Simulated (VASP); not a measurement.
**MnSe under changes of volume**

One of the cells (25.135 Å³/atom); the others are scaled copies at fixed shape and fractional positions:

```
Se Mn
1.0
     0.00000    2.92927    2.92927
     2.92927    0.00000    2.92927
     2.92927    2.92927    0.00000
Se Mn
1 1
Cartesian
  4.3939 4.3939 4.3939
  0.0000 0.0000 0.0000
```

* Program: VASP 6.6.1
* Functional: PBEsol
* Potentials or basis: VASP PAW PBE potentials, release 64 (Se, Mn_pv)
* Cutoff: 520 eV
* k mesh: 8 × 8 × 8
* Occupations: fermi-dirac, width 0.05 eV
* Spin: collinear spin, ferromagnetic start
* Starting moments: [0.0, 4.0] μB

```csv
volume (Å³/atom),energy over the lowest point (meV/atom),pressure (GPa),moment (μB per cell)
23.164,?,?,?
23.656,4.19,1.7,4.78
24.149,0.00,0.8,4.84
25.135,0.52,-1.1,4.90
25.628,4.71,-1.8,4.93
26.121,10.86,-2.5,4.96
```

Task: What does the run at 23.164 Å³/atom give?

Result: Energy over the lowest point 10.72 meV/atom; pressure 2.5 GPa; moment 4.70 μB per cell.

Worked out: A Birch-Murnaghan fit of order 3 (a polynomial in V^(-2/3)) to the other rows has its minimum at 24.58 Å³/atom with B0 = V·E''(V) = 45 GPa and B' = 5.5. It gives 11.97 meV/atom at 23.164 Å³/atom, against the run's 10.72, and -dE/dV = 3.2 GPa, against 2.5. A parabola through the other rows of the moment, of slope 0.108 μB per Å³/atom there, extrapolates to 4.74 μB, against the run's 4.70.

Energies are extrapolated to zero smearing.

Caveats: the PAW data sets were made with another functional, which shifts forces and pressure a little; a cell with one magnetic atom can't hold antiferromagnetic order, which such compounds often take.

Time and hardware: 6 timed runs behind this (PBEsol equation of state; inputs of 2 atoms) needed 34 to 42 s of wall time each (median 35 s), on one MPI rank of AMD EPYC 9R45 (Zen 5). Launch command: `mpirun -np 1 vasp_std > vasp.out`. The hosts were shared with other jobs.
